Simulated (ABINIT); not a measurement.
Runs of ABINIT 10.8.3 (patched build) on LaSb. It takes space group Fm-3m (No. 225, cubic). Conventional cell: a = 6.490 Å, b = 6.490 Å, c = 6.490 Å, α = 90.00°, β = 90.00°, γ = 90.00°. La (site symmetry m-3m) is surrounded by 6 Sb at 3.25 Å. Sb (site symmetry m-3m) is surrounded by 6 La at 3.25 Å. 

```csv
level,potentials or basis,cutoff (eV),fine-grid cutoff,gap on the mesh (eV),pressure (GPa)
PBEsol,PseudoDojo NC SR PBEsol v0.4.1 standard,1361,-,none,-1.0
LDA,JTH PAW LDA v2.0 sp,408,816.342 eV,none,(a)
LDA,JTH PAW LDA v2.0,408,816.342 eV,none,-
PBEsol,JTH PAW PBE v2.0,408,816.342 eV,none,-
```

Alike in all rows: task single point; no spin polarisation; cell as given; k mesh 5 × 5 × 5; smearing fermi-dirac 0.05 eV.

Task: Fill in the values left out.

Result: (a) -2.3.

Caveats: the cutoff is short for stress, so the pressure is rough (some runs); this set keeps more shells in the core, which shifts pressures and gaps (some runs); the PAW data sets were made with another functional, which shifts forces and pressure a little (some runs).

A k mesh can miss the band edges, and the runs leave out spin-orbit coupling on La, Sb.

A gap of «none» marks a metal or a gap under the smearing width.

The runs don't all hold the same shells in valence.

Wall time of the runs with 2 atoms in the input: LDA single point (2 runs), 5.8 to 8.2 s each; PBEsol single point (2 runs), 10 s to 3.7 min each. They ran on 1 to 4 threads or MPI ranks of Arm Neoverse V1 or Arm Neoverse V2. Launch command of the longest: `abinit run.abi > log 2>&1`. The times give a sense of scale, and aren't a controlled comparison. The hosts were shared with other jobs, which can slow a run.
